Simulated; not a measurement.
# SrHg in the CsCl-type structure

**What was measured.** A cell as deposited of cubic SrHg (space group Pm-3m), temperature not stated, from the Crystallography Open Database (1974), has a = 3.955 Å and 30.93 Å³/atom.

Computed with an electronic-structure code (plane waves, PAW, 500 eV cutoff): r²SCAN, scalar-relativistic, no spin polarisation, Γ-centred 8×8×8 mesh, 0.05 eV Gaussian smearing; PAW files: the program's generated set soft_2.

```
CELL_PARAMETERS angstrom
3.96071 0.00000 0.00000
0.00000 3.96071 0.00000
0.00000 0.00000 3.96071
ATOMIC_POSITIONS crystal
Sr 0.00000 0.00000 0.00000
Hg 0.50000 0.50000 0.50000
```

The start was a prototype's sites filled with these elements; the Crystallography Open Database holds the compound in this structure.

The cell above was scaled in volume, its shape and atoms being fixed by the lattice's symmetry. Energies are counted from the cell above.

The cell is relaxed to zero pressure at this level.

```tsv
V (Å³/atom)	ΔE (meV/atom)	P (GPa)
29.82	5.7	1.5
30.44	1.4	0.7
31.07	0.0	0.0
31.69	1.2	-0.6
32.31	4.8	-1.2
33.24	14.0	-1.9
```

Question: What do the points give for the equilibrium volume, the bulk modulus and its pressure derivative (third-order Birch–Murnaghan)?

Answer: V0 = 31.07 Å³/atom, B0 = 34 GPa, B0′ = 4.7.

B0·V0 = 33.6 GPa × 31.07 Å³ = 6.52 eV/atom sets the scale: near the minimum ΔE ≈ ½ B0 V0 x², with x = V/V0 − 1, and a pressure of 0.3 GPa squeezes the volume by about 1 %. At the ends of the curve: x = −4.0 % predicts 5.2 meV/atom and the run gives 5.7; x = +7.0 % predicts 16.0 meV/atom and the run gives 14.0. The curve is steeper than the parabola on the compressed side and flatter on the expanded side: the bulk modulus rises with pressure.

**Comparison.** The computed cell (3.961 Å, 31.07 Å³/atom) differs from the database's by +0.4 % in volume, about +0.1 % in length. Agreement this close is partly luck: the calculation is for a static lattice, the crystal has zero-point motion and thermal expansion, roughly 1.2 to 3.0 % in volume at 300 K (room temperature assumed) by Grüneisen's rule, γ·3k_BT/(B0·V0) with γ of 1 to 2.5.

Scalar-relativistic only: spin–orbit splittings of the heavy atoms' levels are missing. The run is a metal.

Timing: 6 of the runs behind this (r2SCAN single point; inputs of 2 atoms) needed 1.9 to 8.6 s of wall time each (median 2.6 s), on 2 threads (processor not recorded). The program was a development build.
